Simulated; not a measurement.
The system is EuGe3Pt.

```
CELL_PARAMETERS angstrom
-2.23165 2.23165 5.03125
2.23165 -2.23165 5.03125
2.23165 2.23165 -5.03125
ATOMIC_POSITIONS crystal
Pt 0.64751 0.64751 0.00000
Eu 0.00000 0.00000 0.00000
Ge 0.25688 0.75688 0.50000
Ge 0.75688 0.25688 0.50000
Ge 0.40450 0.40450 0.00000
```

```yaml
Program: an electronic-structure code
Task: relaxation of cell and atoms
Functional: PBEsol
Potentials_or_basis: built-in PAW
Cutoff: "420 eV (not typed: the program's choice for these potentials)"
k_mesh: 8 × 8 × 8
Occupations: fermi-dirac, width 0.05 eV
Spin: collinear spin, ferromagnetic start
Starting_moments: "[0.0, 7.0, 0.0, 0.0, 0.0] μB"
```

At the start: volume 20.05 Å³/atom.

Question: Where does the relaxation end?

Answer: It ends after 5 steps and the volume is 19.63 Å³/atom (-2.1 %); space group I4mm (No. 107, to 0.05 Å); moment 6.76 μB per cell.

Step by step:
```
step  energy change (eV)  largest force (eV/Å)  volume (Å³)
   1              0.0000                0.1543       100.23
   2             -0.0169                0.0359        97.62
   3             -0.0177                0.0052        98.18
   4             -0.0178                0.0007        98.15
   5             -0.0170                0.0007        98.15
```

Final structure:
```
Pt Eu Ge
1.0
    -2.22050    2.22050    4.97679
     2.22050   -2.22050    4.97679
     2.22050    2.22050   -4.97679
Pt Eu Ge
1 1 3
Direct
  0.64780 0.64780 0.00000
  0.99727 0.99727 0.00000
  0.25807 0.75807 0.50000
  0.75807 0.25807 0.50000
  0.40455 0.40455 0.00000
```

Caveat: the plane-wave basis is chosen anew once the cell has moved, so the energies of steps on either side of that aren't comparable; without U or exact exchange the f levels are misplaced, which can close gaps and shift moments and volumes; the PAW data sets come from PBE, with cores solved anew for the run's functional, which leaves a small shift of forces and pressure.

Timing: the PBEsol cell relaxation behind this (5 atoms in its input) took 4.9 min (wall time) on 2 threads of Arm Neoverse V1, with a peak memory of 0.65 GiB. Launch command: `dft run input.yaml --threads 2 --pin off --max-ram 5632MiB --backend cpu --events-out ev --progress --plain --runs-dir out`. The host was shared, so the time is rough. The program was a development build.
